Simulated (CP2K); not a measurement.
The system is MgO2.

```
CELL_PARAMETERS angstrom
4.82861 0.00000 0.00000
0.00000 4.82861 0.00000
0.00000 0.00000 4.82861
ATOMIC_POSITIONS crystal
Mg 0.00000 0.00000 0.00000
Mg 0.50000 0.00000 0.50000
Mg 0.50000 0.50000 0.00000
Mg 0.00000 0.50000 0.50000
O 0.58942 0.91058 0.08942
O 0.91058 0.08942 0.58942
O 0.08942 0.58942 0.91058
O 0.41058 0.41058 0.41058
O 0.58942 0.58942 0.58942
O 0.91058 0.41058 0.08942
O 0.08942 0.91058 0.41058
O 0.41058 0.08942 0.91058
```

The cell is a database's computed one.

Base run:

| Quantity | Value |
| --- | --- |
| Program | CP2K 2026.2 |
| Functional | PBE |
| Potentials or basis | POTENTIAL_UZH Mg GTH-PBE-q10, O GTH-PBE-q6; DZVP-MOLOPT-PBE-GTH basis |
| Density cutoff | 19048 eV |
| k mesh | 4 × 4 × 4 |
| Occupations | fermi-dirac, width 0.05 eV |
| Spin | no spin polarisation |

Its results: band gap on the k mesh 3.90 eV, indirect (least direct gap 4.10 eV); pressure 9.4 GPa; largest force 0.214 eV/Å.

Q: The run is repeated on the same cell with these changes: potentials or basis from POTENTIAL_UZH Mg GTH-PBE-q10, O GTH-PBE-q6; DZVP-MOLOPT-PBE-GTH basis to POTENTIAL_UZH Mg GTH-PBE-q10, O GTH-PBE-q6; TZV2P-MOLOPT-PBE-GTH basis; basis sets from Mg DZVP-MOLOPT-PBE-GTH-q10, O DZVP-MOLOPT-PBE-GTH-q6 to Mg TZV2P-MOLOPT-PBE-GTH-q10, O TZV2P-MOLOPT-PBE-GTH-q6. What comes out?

A: Band gap on the k mesh 3.98 eV, indirect (least direct gap 4.17 eV); pressure 6.6 GPa; largest force 0.173 eV/Å.

Caveats: the basis of atomic orbitals isn't converged, which shifts pressures, moduli and gaps.

A k mesh can miss the band edges.

Cost: of two timed runs behind this (PBE single point; inputs of 12 atoms), the shorter took 53 s of wall time and the longer 2.1 min, on one thread of Arm Neoverse V2. Launch command: `OMP_NUM_THREADS=1 cp2k.psmp -i mgo2_scf.inp -o mgo2_scf.out`. The hosts were shared with other jobs, which can slow a run.
